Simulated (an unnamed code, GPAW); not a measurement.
# K2Te with PBE in single-zeta orbitals from a Python script

These are simulated results from GPAW 26.7.0, not measurements. The cell began as a measured structure and was relaxed with r2SCAN in plane waves (unnamed code). All runs are without spin polarisation.

Space group Fm-3m (No. 225), cubic; a = 8.182 Å in the conventional setting, 45.64 Å³ an atom. K has 4 Te at 3.54 Å; Te has 8 K at 3.54 Å.

The basis is minimal: single zeta, one radial function for each shell that the log's basis lists. It describes the filled bands fairly and the empty ones poorly.

The script, run.py:

```python
import json
from ase import Atoms
from gpaw import GPAW, PW, FermiDirac

atoms = Atoms(['K', 'K', 'Te'],
              cell=[[-0.0, 4.090871, 4.090871], [4.090871, -0.0, 4.090871], [4.090871, 4.090871, 0.0]],
              scaled_positions=[[0.25, 0.25, 0.25], [0.75, 0.75, 0.75], [0.0, -0.0, -0.0]],
              pbc=True)
calc = GPAW(mode='lcao', basis='sz(dzp)', h=0.2, xc='PBE', kpts={'size': (4, 4, 4), 'gamma': True},
            occupations=FermiDirac(0.02), maxiter=100, legacy_gpaw=True, txt='gpaw.txt')
atoms.calc = calc
res = {'energy': atoms.get_potential_energy(force_consistent=True)}
res['electrons'] = calc.get_number_of_electrons()
res['k'] = calc.get_ibz_k_points().tolist()
res['levels'] = [calc.get_eigenvalues(kpt=i).tolist() for i in range(len(res['k']))]
points = [[0.0, 0.0, 0.0], [0.5, 0.0, 0.5], [0.625, 0.25, 0.625], [0.375, 0.375, 0.75], [0.5, 0.5, 0.5], [0.5, 0.25, 0.75], [0.0, 0.0, 0.5]]
bands = calc.fixed_density(kpts=points, symmetry='off', txt='bands.txt')
res['points'] = [bands.get_eigenvalues(kpt=i).tolist() for i in range(len(points))]
json.dump(res, open('results.json', 'w'))
print('free energy (eV):', round(res['energy'], 5))
```

Command: `python run.py`.

The log gpaw.txt, trimmed of paths, versions and times, then the last line on the terminal. An iter line gives the energy in eV and the logarithms of the changes of orbitals (plane waves alone) and density (c: converged):

```
___ ___ ___ _ _ _
 |   |   |_  | | | |

 | | | | | . | | | |

 |__ |  _|___|_____|  26.7.0
 |___|_|

Input parameters:
  basis: sz(dzp)
  h: 0.2
  kpts: {gamma: True,
         size: (4, 4, 4)}
  maxiter: 100
  mode: lcao
  occupations: {fixmagmom: False,
                name: fermi-dirac,
                width: 0.02}
  xc: PBE

System changes: positions, numbers, cell, pbc, initial_charges, initial_magmoms

Initialize ...

species:
  K:
    name:    Potassium
    Z:       19.0
    valence: 9
    core:    10
    charge:  0.0  # [|e|]
    compensation charges:
      type: gauss
      rc: 0.35  # [Å]
      lmax: 2
    cutoffs:
      filter: 1.91  # [Å]
      core: 1.27  # [Å]
    projectors
    | kind |    occ | energy [eV] | rcut [Å] |

    |------|--------|-------------|----------|

    |   3s |  2.000 |     -35.338 |    1.122 |

    |   4s |  1.000 |      -2.319 |    1.122 |

    |   3p |  6.000 |     -18.813 |    1.106 |

    |    p |        |       8.398 |    1.106 |

    |    d |        |       0.000 |    0.937 |

    LCAO basis set for K:
      Name: sz(dzp)
      Number of radial functions: 4
      Number of spherical harmonics: 8
        l=0, rc=4.2656 Bohr: 3s-sz confined orbital
        l=0, rc=13.1094 Bohr: 4s-sz confined orbital
        l=1, rc=5.0312 Bohr: 3p-sz confined orbital
        l=1, rc=16.0000 Bohr: 4p-sz confined orbital
      Number of RI-basis functions 0

  Te:
    name:    Tellurium
    Z:       52.0
    valence: 6
    core:    46
    charge:  0.0  # [|e|]
    compensation charges:
      type: gauss
      rc: 0.36  # [Å]
      lmax: 2
    cutoffs:
      filter: 2.09  # [Å]
      core: 3.17  # [Å]
    projectors
    | kind |    occ | energy [eV] | rcut [Å] |

    |------|--------|-------------|----------|

    |   5s |  2.000 |     -15.089 |    1.180 |

    |   5p |  4.000 |      -5.955 |    1.196 |

    |    s |        |      12.123 |    1.180 |

    |    p |        |      21.256 |    1.196 |

    |    d |        |       0.000 |    1.238 |

    LCAO basis set for Te:
      Name: sz(dzp)
      Number of radial functions: 2
      Number of spherical harmonics: 4
        l=0, rc=6.2500 Bohr: 5s-sz confined orbital
        l=1, rc=8.0156 Bohr: 5p-sz confined orbital
      Number of RI-basis functions 0

Reference energy: -217555.189871  # eV

Spin-paired calculation

Convergence criteria:
 Maximum [total energy] change in last 3 cyles: 0.0005 eV / valence electron
 Maximum integral of absolute [dens]ity change: 0.0001 electrons / valence electron
 Maximum integral of absolute [eigenst]ate change: 4e-08 eV^2 / valence electron
 Maximum number of scf [iter]ations: 100
 (Square brackets indicate name in SCF output, whereas a 'c' in
 the SCF output indicates the quantity has converged.)

Symmetries present (total): 48

  ( 1  0  0)  ( 1  0  0)  ( 1  0  0)  ( 1  0  0)  ( 1  0 -1)  ( 1  0 -1)
  ( 1  0 -1)  ( 1 -1  0)  ( 0  1  0)  ( 0  0  1)  ( 1  0  0)  ( 1 -1  0)
  ( 1 -1  0)  ( 1  0 -1)  ( 0  0  1)  ( 0  1  0)  ( 1 -1  0)  ( 1  0  0)

  ( 1  0 -1)  ( 1  0 -1)  ( 1 -1  0)  ( 1 -1  0)  ( 1 -1  0)  ( 1 -1  0)
  ( 0  1 -1)  ( 0  0 -1)  ( 1  0  0)  ( 1  0 -1)  ( 0 -1  1)  ( 0 -1  0)
  ( 0  0 -1)  ( 0  1 -1)  ( 1  0 -1)  ( 1  0  0)  ( 0 -1  0)  ( 0 -1  1)

  ( 0  1  0)  ( 0  1  0)  ( 0  1  0)  ( 0  1  0)  ( 0  1 -1)  ( 0  1 -1)
  ( 1  0  0)  ( 0  1 -1)  ( 0  0  1)  (-1  1  0)  ( 1  0 -1)  ( 0  1  0)
  ( 0  0  1)  (-1  1  0)  ( 1  0  0)  ( 0  1 -1)  ( 0  0 -1)  (-1  1  0)

  ( 0  1 -1)  ( 0  1 -1)  ( 0  0  1)  ( 0  0  1)  ( 0  0  1)  ( 0  0  1)
  ( 0  0 -1)  (-1  1  0)  ( 1  0  0)  ( 0  1  0)  ( 0 -1  1)  (-1  0  1)
  ( 1  0 -1)  ( 0  1  0)  ( 0  1  0)  ( 1  0  0)  (-1  0  1)  ( 0 -1  1)

  ( 0  0 -1)  ( 0  0 -1)  ( 0  0 -1)  ( 0  0 -1)  ( 0 -1  1)  ( 0 -1  1)
  ( 1  0 -1)  ( 0  1 -1)  ( 0 -1  0)  (-1  0  0)  ( 1 -1  0)  ( 0  0  1)
  ( 0  1 -1)  ( 1  0 -1)  (-1  0  0)  ( 0 -1  0)  ( 0 -1  0)  (-1  0  1)

  ( 0 -1  1)  ( 0 -1  1)  ( 0 -1  0)  ( 0 -1  0)  ( 0 -1  0)  ( 0 -1  0)
  ( 0 -1  0)  (-1  0  1)  ( 1 -1  0)  ( 0  0 -1)  ( 0 -1  1)  (-1  0  0)
  ( 1 -1  0)  ( 0  0  1)  ( 0 -1  1)  (-1  0  0)  ( 1 -1  0)  ( 0  0 -1)

  (-1  1  0)  (-1  1  0)  (-1  1  0)  (-1  1  0)  (-1  0  1)  (-1  0  1)
  ( 0  1  0)  ( 0  1 -1)  (-1  0  1)  (-1  0  0)  ( 0  0  1)  ( 0 -1  1)
  ( 0  1 -1)  ( 0  1  0)  (-1  0  0)  (-1  0  1)  ( 0 -1  1)  ( 0  0  1)

  (-1  0  1)  (-1  0  1)  (-1  0  0)  (-1  0  0)  (-1  0  0)  (-1  0  0)
  (-1  1  0)  (-1  0  0)  ( 0  0 -1)  ( 0 -1  0)  (-1  1  0)  (-1  0  1)
  (-1  0  0)  (-1  1  0)  ( 0 -1  0)  ( 0  0 -1)  (-1  0  1)  (-1  1  0)

64 k-points: 4 x 4 x 4 Monkhorst-Pack grid + [1/8,1/8,1/8]
8 k-points in the irreducible part of the Brillouin zone
       k-points in crystal coordinates                weights
   0:     0.00000000    0.00000000    0.00000000          1/64
   1:     0.25000000    0.25000000    0.00000000          6/64
   2:     0.25000000    0.25000000    0.25000000          8/64
   3:     0.50000000    0.25000000   -0.25000000          6/64
   4:     0.50000000    0.25000000    0.25000000         12/64
   5:     0.50000000    0.50000000    0.00000000          3/64
   6:     0.50000000    0.50000000    0.25000000         24/64
   7:     0.50000000    0.50000000    0.50000000          4/64

Wave functions: LCAO
  Diagonalizer: Serial LAPACK
  Atomic Correction: dense with blas
  Data-type: complex

Occupation numbers: Fermi-Dirac:
  width: 0.0200  # eV

Eigensolver
   LCAO using direct dense diagonalizer

Densities:
  Coarse grid: 24*24*24 grid
  Fine grid: 48*48*48 grid
  Total Charge: 0.000000

Density mixing:
  Method: separate
  Backend: msr1
  Linear mixing parameter: 0.05
  old densities: 10
  Width of damping distribution: 1.1
  Damping of long wavelength oscillations: 20

Hamiltonian:
  XC and Coulomb potentials evaluated on a 48*48*48 grid
  Using the PBE Exchange-Correlation functional
  Interpolation: tri-quintic (5. degree polynomial)
  Poisson solver: FastPoissonSolver using
    Stencil: 12*3+1=37 point O(h^6) finite-difference Laplacian
    FFT axes: [np.int64(0), np.int64(1), np.int64(2)]
    FST axes: []

XC parameters: PBE with 2 nearest neighbor stencil

Total number of cores used: 1

Number of atoms: 3
Number of atomic orbitals: 20
Number of bands in calculation: 14
Number of valence electrons: 24
Bands to converge: occupied
Positions:
   0 K      2.045435    2.045435    2.045435    ( 0.0000,  0.0000,  0.0000)
   1 K      6.136306    6.136306    6.136306    ( 0.0000,  0.0000,  0.0000)
   2 Te     0.000000    0.000000    0.000000    ( 0.0000,  0.0000,  0.0000)

Unit cell:
           periodic     x           y           z      points  spacing
  1. axis:    yes   -0.000000    4.090871    4.090871    24     0.1968
  2. axis:    yes    4.090871   -0.000000    4.090871    24     0.1968
  3. axis:    yes    4.090871    4.090871    0.000000    24     0.1968

  Lengths:   5.785365   5.785365   5.785365
  Angles:   60.000000  60.000000  60.000000

Effective grid spacing dv^(1/3) = 0.2148

iter:   1    -7.542850        c
iter:   2    -7.460457        c -1.22
iter:   3    -7.116023        c -1.26
iter:   4    -7.114299        c -1.87
iter:   5    -7.114882c       c -2.10
iter:   6    -7.114756c       c -3.12
iter:   7    -7.114742c       c -3.58
iter:   8    -7.114742c       c -4.69c

Converged after 8 iterations.

Energy contributions relative to reference atoms: (reference = -217555.189871)

Kinetic:        +13.817452
Potential:      -11.978829
External:        +0.000000
XC:              -9.179718
Entropy (-ST):   -0.000000
Local:           +0.226354
SIC:             +0.000000
--------------------------
Free energy:     -7.114742
Extrapolated:    -7.114742

Showing only first 2 kpts
 Kpt  Band  Eigenvalues  Occupancy
  0    10      1.48753    2.00000
  0    11      1.48761    2.00000
  0    12      3.14658    0.00000
  0    13      7.80272    0.00000

  1    10      1.29185    2.00000
  1    11      1.29194    2.00000
  1    12      4.48378    0.00000
  1    13      6.72612    0.00000

Fermi level: 1.91378

Gap: 1.659 eV
Transition (v -> c):
  (s=0, k=0, n=11, [0.00, 0.00, 0.00]) -> (s=0, k=0, n=12, [0.00, 0.00, 0.00])
No difference between direct/indirect transitions

free energy (eV): -7.11474
```

The gap in the log is over the mesh alone; results.json adds the listed points. PBE in single-zeta orbitals gives a gap of 1.66 eV. On the same cell, plane-wave PBE (unnamed code, 6×6×6 k points and the special points) gives a gap of 2.18 eV and r2SCAN a gap of 2.59 eV; on shared hosts these took about 3 and 7.9 core-seconds on the 3-atom cell. Spin-orbit coupling, left out in all these runs, can cut or reorder the gap by tenths of an eV, up to about 1 eV with Pb or Bi.

Spin-orbit coupling is left out, which matters wherever the heavy atoms make up the band edges.
